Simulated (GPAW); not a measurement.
HfCo in GPAW: convergence with density grid spacing (A)

Input of the first run (density grid spacing (A) 0.24); the others differ in this setting and in those tied to it:

The input run.py:

```python
from ase import Atoms
from ase.dft.bandgap import bandgap
from ase.io import write
from ase.units import GPa
from gpaw import GPAW, PW

atoms = Atoms(['Hf', 'Co'],
              cell=[[3.164, 0.0, 0.0],
                    [0.0, 3.164, 0.0],
                    [0.0, 0.0, 3.164]],
              scaled_positions=[[0.5, 0.5, 0.5],
                                [0.0, 0.0, 0.0]],
              pbc=True)
atoms.set_initial_magnetic_moments([0.0, 2.0])

calc = GPAW(mode=PW(600),
            h=0.24,
            xc='PBE',
            kpts={'size': (8, 8, 8), 'gamma': True},
            occupations={'name': 'fermi-dirac', 'width': 0.05},
            nbands=23,
            convergence={'density': 1e-05, 'energy': 1e-05},
            maxiter=100,
            txt='gpaw.txt')
atoms.calc = calc
energy = atoms.get_potential_energy()
forces = atoms.get_forces()
stress = atoms.get_stress()
calc.write('gs.gpw')
write('result.traj', atoms)
print(f'Energy: {energy:.6f} eV')
print('Forces (eV/A):')
print(forces.round(4))
print('Stress (GPa):', (stress / GPa).round(3))
print('Moments:', calc.get_magnetic_moments().round(3))
print('Fermi level:', round(calc.get_fermi_level(), 4), 'eV')
print(f'Gap: {bandgap(calc)[0]:.4f} eV, direct: {bandgap(calc, direct=True)[0]:.4f} eV')
```

Potentials or basis: GPAW PAW data sets (gpaw-data 1.2.1), pw.

Launch:

```sh
$ OMP_NUM_THREADS=1 python run.py
```

Hardware: 1 thread of Arm Neoverse N1, on a shared host.

```csv
density grid spacing (A),"energy less the tightest run, at zero smearing (meV/atom)",SCF cycles,CPU time (s),peak memory (GiB)
0.24,0.85,14,46,0.16
0.2,0.48,14,49,0.17
0.17,0.18,14,63,0.18
0.15,0.08,14,110,0.2
0.13,0.06,14,110,0.2
0.11,0.02,14,210,0.24
0.09,0.00,14,320,0.3
```

Against the tightest run, the energy stays within 1 meV/atom from 0.24 on. The tightest run that finished is the yardstick and may itself not be fully converged.

The run has no spin-orbit coupling, so splittings on Hf are missing.
